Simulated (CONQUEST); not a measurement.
Runs of CONQUEST 1.3 on ZrSe2. The structure is trigonal, space group P-3m1 (No. 164). The conventional cell has a = 3.798 Å, b = 3.798 Å, c = 6.192 Å, α = 90.00°, β = 90.00°, γ = 120.00°. Zr (site symmetry -3m) is surrounded by 6 Se at 2.68 Å. Se (site symmetry 3m) has 3 Zr at 2.68 Å as nearest neighbours. 

```tsv
potentials or basis	cell	k mesh	gap on the mesh (eV)	pressure (GPa)	largest force (eV/Å)
PseudoDojo NC PBE, DZP, grid cutoff 150 Ha	atoms moved at random, drawn with an rms of 0.05 Å	7 × 5 × 4	0.27	1.8	0.39
PseudoDojo NC PBE, SZP, grid cutoff 120 Ha	as given	5 × 3 × 3	0.29	3.1	0.69
PseudoDojo NC PBE, SZP, grid cutoff 120 Ha	as given	6 × 4 × 4	0.22	3.1	0.70
PseudoDojo NC PBE, SZP, grid cutoff 120 Ha	as given	7 × 5 × 4	(a)	3.0	0.70
PseudoDojo NC PBE, DZP, grid cutoff 300 Ha	atoms moved at random, drawn with an rms of 0.05 Å	7 × 5 × 4	0.27	1.8	0.40
PseudoDojo NC PBE, DZP, grid cutoff 200 Ha	atoms moved at random, drawn with an rms of 0.05 Å	7 × 5 × 4	0.27	1.8	0.40
PseudoDojo NC PBE, SZP, grid cutoff 120 Ha	as given	9 × 6 × 5	0.22	3.0	0.70
PseudoDojo NC PBE, SZP, grid cutoff 120 Ha	as given	4 × 3 × 3	(b)	3.2	0.70
```

Alike in all rows: task single point; level PBE; no spin polarisation; smearing fermi-dirac 0.05 eV.

Q: Fill in the values left out.

A: (a) 0.25; (b) 0.28.

Caveats: the basis of atomic orbitals isn't converged, which shifts pressures, moduli and gaps; an odd mesh through Γ misses points on the zone boundary, where band edges often lie (some runs); the atomic basis is small (some runs); this functional lacks dispersion, which binds the layers, so the pressure and a relaxed spacing across them are unreliable (some runs); the box holds several primitive cells, so bands are folded and the points are those of the box's own zone (some runs).

A k mesh can miss the band edges, and the runs leave out spin-orbit coupling on Se, Zr.

Cost: 8 timed runs behind this (PBE single point) took 68 s to 3.2 min of wall time each (median 96 s), on one thread of AMD EPYC (Zen 3) or AMD EPYC 9R45 (Zen 5). Launch command: `OMP_NUM_THREADS=1 Conquest`. The hosts were shared with other jobs, which can slow a run.
